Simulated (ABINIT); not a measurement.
Runs of ABINIT 10.8.3 (patched build) on InTe. It takes space group Fm-3m (No. 225, cubic). The conventional cell has a = 6.160 Å, b = 6.160 Å, c = 6.160 Å, α = 90.00°, β = 90.00°, γ = 90.00°. Te (site symmetry m-3m) is surrounded by 6 In at 3.08 Å. Around In (site symmetry m-3m) lie 6 Te at 3.08 Å. 

```tsv
task	level	potentials or basis	spin	cutoff (eV)	fine-grid cutoff	gap on the mesh (eV)	pressure (GPa)
band structure	LDA	JTH PAW LDA v2.0 sp	off	408	816.342 eV	none	(a)
band structure	PW91	JTH PAW PBE v2.0	SOC, no magnetisation	599	1197.3 eV	none	3.0
band structure	r2SCAN	JTH PAW PBE v2.0	off	707	1306.15 eV	none	1.6
band structure	SOGGA	JTH PAW PBE v2.0	SOC, no magnetisation	599	1197.3 eV	none	-0.8
```

Alike in all rows: cell as given; k mesh 8 × 8 × 8; smearing fermi-dirac 0.05 eV.

Q: Fill in the values left out.

A: (a) -1.1.

Caveats: the PAW data sets were made with another functional, which shifts forces and pressure a little (some runs); spin-orbit coupling is left out, which moves the levels of the heavy elements (some runs); this set keeps more shells in the core, which shifts pressures and gaps (some runs).

A k mesh can miss the band edges, and rows without SOC leave out spin-orbit coupling on In, Te.

A gap of «none» marks a metal or a gap under the smearing width.

The runs don't all hold the same shells in valence.

Runs at the PBE level aren't shown here.

Wall times with 2 atoms in the input: LDA band structure, 31 s; PW91 band structure with spin-orbit coupling, 6.3 min; SOGGA band structure with spin-orbit coupling, 6.4 min; r2SCAN band structure, 6.4 min. They ran on one thread of Arm Neoverse V1. Launch command: `abinit run.abi > log 2>&1`. Each time covers all that its run computed. The hosts were shared, so the times are rough.
